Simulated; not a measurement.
YbNi$_{5}$, a database entry at a rescaled volume

```xyz
6
Lattice="4.8011 0.0000 0.0000 -2.4005 4.1579 0.0000 0.0000 0.0000 3.9245" Properties=species:S:1:pos:R:3 pbc="T T T"
Ni    2.4005    0.0000    1.9622
Ni    1.2003    2.0789    1.9622
Ni   -1.2003    2.0789    1.9622
Yb    0.0000    0.0000    0.0000
Ni   -0.0002    2.7721    0.0000
Ni    2.4003    1.3858    0.0000
```

The numbers come from plane-wave PAW DFT: PBE, non-collinear spin, 420 eV, 5×5×5 Γ-centred k points, fermi-dirac occupations (width 0.1 eV). Nothing was relaxed.

Magnetic state (reached from a saved solution, and it need not be the lowest): Ni1 along (0.00, 0.00, 1.00), Ni2 along (0.00, 0.00, 1.00), Ni3 along (0.00, 0.00, 1.00), Yb4 along (0.00, 0.00, 1.00), Ni5 along (0.00, 0.00, 1.00), Ni6 along (0.00, 0.00, 1.00).

Electronic structure: It is a metal, with about 11 states/eV a cell as the mean within 0.25 eV of the Fermi level, mostly Ni d (61 %) and Yb f (30 %).
Moments: Ni1 0.39, Ni2 0.39, Ni3 0.39, Yb4 0.32, Ni5 0.34, Ni6 0.34 μB of spin moment in Bader basins; net size 2.18 μB a cell.
Stress: The pressure is 6.6 GPa (compression positive), so with the atoms held at these fractions the cell would first expand. The principal stresses 5.2, 7.4, 7.4 GPa differ, so its shape would change too.
Charges: Bader charges in e: Yb +1.41, Ni -0.28. In the mean Yb gives up most and Ni takes most.

Origin: a database entry at a rescaled volume. Caveats: the k mesh is coarse if the cell is a metal; f shells without a U or exact exchange are poorly placed.

Cost: the run behind this (6 atoms in its input) took 5.1 min (wall time) on 2 threads (processor not recorded). The program was a development build.
